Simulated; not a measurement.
# FeNi3 (Awaruite): the effect of functional

The system is FeNi3 (Awaruite).

```
Ni Fe
1.0
     3.54500    0.00000    0.00000
     0.00000    3.54500    0.00000
     0.00000    0.00000    3.54500
Ni Fe
3 1
Direct
  0.50000 0.50000 0.00000
  0.50000 0.00000 0.50000
  0.00000 0.50000 0.50000
  0.00000 0.00000 0.00000
```

Alike in all runs:

- Program: an electronic-structure code
- Task: band structure
- Potentials or basis: all-electron LAPW, scalar-relativistic
- Cutoff: 282 eV
- Basis error allowed: 0.002 eV/atom
- k mesh: 8 × 8 × 8
- Occupations: fermi-dirac, width 0.05 eV
- Spin: collinear spin, ferromagnetic start
- Starting moments: [1.0, 1.0, 1.0, 3.0] μB

One run gave: pressure 0.1 GPa; moment 4.90 μB. Which functional did it use?
A. LDA
B. r2SCAN
C. PBEsol
D. PBE

D.

```tsv
functional	pressure (GPa)	moment (μB)
PBEsol	-9.4	4.88
LDA	-17.2	4.69
r2SCAN	-5.4	5.33
PBE	0.1	4.90
```

Not every run made on this cell is shown here.

Time and hardware: 4 timed runs behind this (inputs of 4 atoms) needed 23 to 40 s of wall time each, on 4 threads of Intel Xeon Platinum 8259CL (Skylake/Cascade Lake). The hosts were shared with other jobs. The program was a development build.
